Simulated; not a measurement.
Rigid cleavage in HBr

Level of theory: DFT PBEsol, scalar-relativistic, plane waves, PAW. The runs took a 420 eV cutoff, a Γ-centred 6×6×3 mesh and Gaussian smearing (0.05 eV). No spin polarisation. Energies are free energies at this smearing, counted from the undisturbed cell; pressure is positive in compression.

The undisturbed cell (relaxed at this level; it needn't be the usual structure):

```xyz
8
Lattice="-3.2980 2.6544 0.0000 -3.2980 -2.6544 0.0000 0.0000 0.0000 10.3921" Properties=species:S:1:pos:R:3 pbc="T T T"
H    -3.2980   -2.4440    9.8567
H    -3.2980   -2.4440    4.6606
H    -3.2980    2.4440    7.2587
H    -3.2980    2.4440    2.0626
Br   -3.2980   -1.3964    5.7315
Br   -3.2980   -1.3964    0.5354
Br   -3.2980    1.3964    8.3295
Br   -3.2980    1.3964    3.1335
```

The cell holds molecules and no dispersion correction was added, so their binding is poorly described.

The cut lies on the cell's a–b face, a (0 0 -1) plane (indices in the standard cell, whose axes needn't be the Cartesian ones shown) of area 17.51 Å², between layers 1.07 Å apart. Vector c is lengthened by d along the normal with the atoms' Cartesian places fixed: one unrelaxed cut a cell.

| d (Å) | energy (J/m²) | traction dE/dd (GPa) | gap on the mesh (eV) |
| --- | --- | --- | --- |
| -0.30 | 0.46 | -32.9 | 4.79 |
| -0.15 | 0.10 | -14.7 | 4.82 |
| 0.00 | 0.00 | 0.0 | 4.78 |
| 0.25 | 0.21 | 15.0 | 4.24 |
| 0.50 | 0.67 | 20.9 | 3.32 |
| 0.75 | 1.21 | 21.6 | 2.37 |
| 1.00 | 1.73 | 19.7 | 1.56 |
| 1.50 | 2.58 | 13.9 | 0.40 |
| 2.00 | 3.12 | 7.8 | 0.00 |
| 3.00 | 3.52 | 1.6 | 0.00 |
| 4.50 | 3.61 | 0.3 | 0.00 |
| 6.00 | 3.64 | 0.1 | 0.00 |

Where the gap reads zero the k-mesh, chosen for the insulator, is on the coarse side.

Cost: 12 runs of about 1 core-minutes in all, on AMD EPYC 9R45 (Zen 5) (shared hosts).